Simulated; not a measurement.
## RbCl: do energies and stresses tell the same story?

Level of theory: DFT r2SCAN, scalar-relativistic, plane waves, PAW.

Settings: cutoff 500 eV, Γ-centred mesh 6×6×6 on the computed 2-atom cell, Gaussian smearing of 0.02 eV; no spin polarisation.

Relaxed cell: Pm-3m, a = 3.934 Å, b = 3.934 Å, c = 3.934 Å, α = 90.00°, β = 90.00°, γ = 90.00°, 2 atoms in the primitive cell. This CsCl-type form isn't the usual stable structure of the compound.

Energies at zero smearing and pressures from the stress tensor, at volumes with shape and atoms relaxed:
| V (Å³/atom) | E − E(first) (meV/atom) | P (GPa) |
| --- | --- | --- |
| 28.622 | 0.00 | 1.46 |
| 29.536 | -5.94 | 0.65 |
| 30.449 | -7.64 | -0.03 |
| 31.363 | -5.85 | -0.59 |
| 32.276 | -1.12 | -1.06 |

**Question.** Check P = −dE/dV between neighbouring volumes, and get the bulk modulus from the pressures alone.

**Answer.** With 1 eV/Å³ = 160.2 GPa:
```json
{"middle V (Å³/atom)": "29.079", "−ΔE/ΔV (GPa)": "1.041", "mean P (GPa)": "1.052"}
{"middle V (Å³/atom)": "29.992", "−ΔE/ΔV (GPa)": "0.300", "mean P (GPa)": "0.311"}
{"middle V (Å³/atom)": "30.906", "−ΔE/ΔV (GPa)": "-0.314", "mean P (GPa)": "-0.307"}
{"middle V (Å³/atom)": "31.819", "−ΔE/ΔV (GPa)": "-0.830", "mean P (GPa)": "-0.822"}
```

The two differ by 0.01 GPa at most. The mean of two end pressures misses the average over a step by about ΔV² P″/12, up to 0.01 GPa here; with that taken off 0.00 GPa remains. Around V = 30.449 Å³/atom, the two neighbours give B = −V ΔP/ΔV = 30.449 × 1.24 / 1.827 = 20.6 GPa, against B0 = 20.6 GPa from the Birch–Murnaghan fit of the energies.

Cost: 6 runs of about 0.53 core-minutes in all, on Arm Neoverse V2 (shared hosts).